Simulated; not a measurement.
# HgO: the cost of one run

Program: an electronic-structure code. Level of theory: DFT PBEsol, scalar-relativistic, plane waves, PAW. These are calculated values, not measurements.

## (1) The system as given

It takes space group Pnma (No. 62, orthorhombic). Conventional cell: a = 6.613 Å, b = 5.521 Å, c = 3.522 Å, α = 90.00°, β = 90.00°, γ = 90.00°. Around Hg (site symmetry m) lie 2 O at 2.04 to 2.07 Å. O (site symmetry m) has 2 Hg at 2.04 to 2.07 Å as nearest neighbours.

Coordinates:

```cif
data_structure
_symmetry_space_group_name_H-M 'P 1'
_symmetry_Int_Tables_number 1
_cell_length_a 6.6129
_cell_length_b 5.5208
_cell_length_c 3.5219
_cell_angle_alpha 90.000
_cell_angle_beta 90.000
_cell_angle_gamma 90.000
_cell_volume 128.58
loop_
_atom_site_label
_atom_site_type_symbol
_atom_site_fract_x
_atom_site_fract_y
_atom_site_fract_z
_atom_site_occupancy
Hg1 Hg 0.11360 0.25000 0.24560 1
Hg2 Hg 0.38640 0.75000 0.74560 1
Hg3 Hg 0.61360 0.25000 0.25440 1
Hg4 Hg 0.88640 0.75000 0.75440 1
O1 O 0.35920 0.25000 0.59550 1
O2 O 0.14080 0.75000 0.09550 1
O3 O 0.85920 0.25000 0.90450 1
O4 O 0.64080 0.75000 0.40450 1
```

The structure comes from the Crystallography Open Database.

## (2) Probe: one point at the start

The input, input.yaml:

```yaml
crystal:
  lattice:
    - [6.6129, 0.0, 0.0]
    - [0.0, 5.5208, 0.0]
    - [0.0, 0.0, 3.5219]
  atoms:
    - { symbol: Hg, position: [0.1136, 0.25, 0.2456] }
    - { symbol: Hg, position: [0.3864, 0.75, 0.7456] }
    - { symbol: Hg, position: [0.6136, 0.25, 0.2544] }
    - { symbol: Hg, position: [0.8864, 0.75, 0.7544] }
    - { symbol: O, position: [0.3592, 0.25, 0.5955] }
    - { symbol: O, position: [0.1408, 0.75, 0.0955] }
    - { symbol: O, position: [0.8592, 0.25, 0.9045] }
    - { symbol: O, position: [0.6408, 0.75, 0.4045] }
basis:
  ecutwfc: 420
kpoints:
  mp_grid: { grid: [4, 4, 6] }
hamiltonian:
  xc: pbesol
scf:
  occupations: { method: gaussian, width: 0.1 }
output:
  forces: true
  stress: true
  eigenvalues: true
```

The run is started by

```bash
$ dft run input.yaml --threads 4 --pin off --max-ram 5120MiB --backend cpu --events-out ev --progress --plain --runs-dir out
```

What time and memory should one allow on 4 threads of AMD EPYC 9R45 (Zen 5), shared host?

About 1.4 s, with a peak of 0.64 GiB.
